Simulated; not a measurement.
Crystal: InP.

```xyz
4
Lattice="4.1681 0.0000 0.0000 -2.0841 3.6097 0.0000 0.0000 0.0000 6.8400" Properties=species:S:1:pos:R:3 pbc="T T T"
In    0.0000    2.4065    0.0013
In    2.0841    1.2032    3.4213
P     0.0000    2.4065    2.5637
P     2.0841    1.2032    5.9837
```

Measurements of this composition are mostly on another form, of space group No. 216.

```yaml
Program: an electronic-structure code
Task: relaxation of cell and atoms
Functional: PBEsol
Dispersion: D4
Potentials_or_basis: built-in PAW
Cutoff: "420 eV (not typed: the program's choice for these potentials)"
k_mesh: 7 × 7 × 4
Occupations: fermi-dirac, width 0.05 eV
Spin: no spin polarisation
```

At the start: volume 25.73 Å³/atom.

Task: How do energy, volume and symmetry change on relaxing?

Result: It ends after 4 steps and the volume is 24.94 Å³/atom (-3.1 %); space group P6_3mc (No. 186, to 0.05 Å).

The path:
```tsv
step	energy change (eV)	largest force (eV/Å)	volume (Å³)
1	0.0000	0.0035	102.91
2	-0.0205	0.0029	98.92
3	-0.0218	0.0003	99.77
4	-0.0211	0.0003	99.77
```

Final structure:
```yaml
crystal:
  lattice:
    - [4.12472, 0.00000, 0.00000]
    - [-2.06236, 3.57211, 0.00000]
    - [0.00000, 0.00000, 6.77122]
  atoms:
    - { symbol: In, position: [0.33333, 0.66667, 0.00027] }
    - { symbol: In, position: [0.66667, 0.33333, 0.50027] }
    - { symbol: P, position: [0.33333, 0.66667, 0.37474] }
    - { symbol: P, position: [0.66667, 0.33333, 0.87474] }
```

Caveat: the plane-wave basis is chosen anew once the cell has moved, so the energies of steps on either side of that aren't comparable; the PAW data sets come from PBE, with cores solved anew for the run's functional, which leaves a small shift of forces and pressure.

Run time: the PBEsol+D4 cell relaxation behind this (4 atoms in its input) took 28 s (wall time) on 2 threads of AMD EPYC (Zen 3), with a peak memory of 0.39 GiB. Command: `dft run input.yaml --threads 2 --pin off --max-ram 5632MiB --backend cpu --events-out ev --progress --plain --runs-dir out`. The host was shared, so the time is rough. The program was a development build.
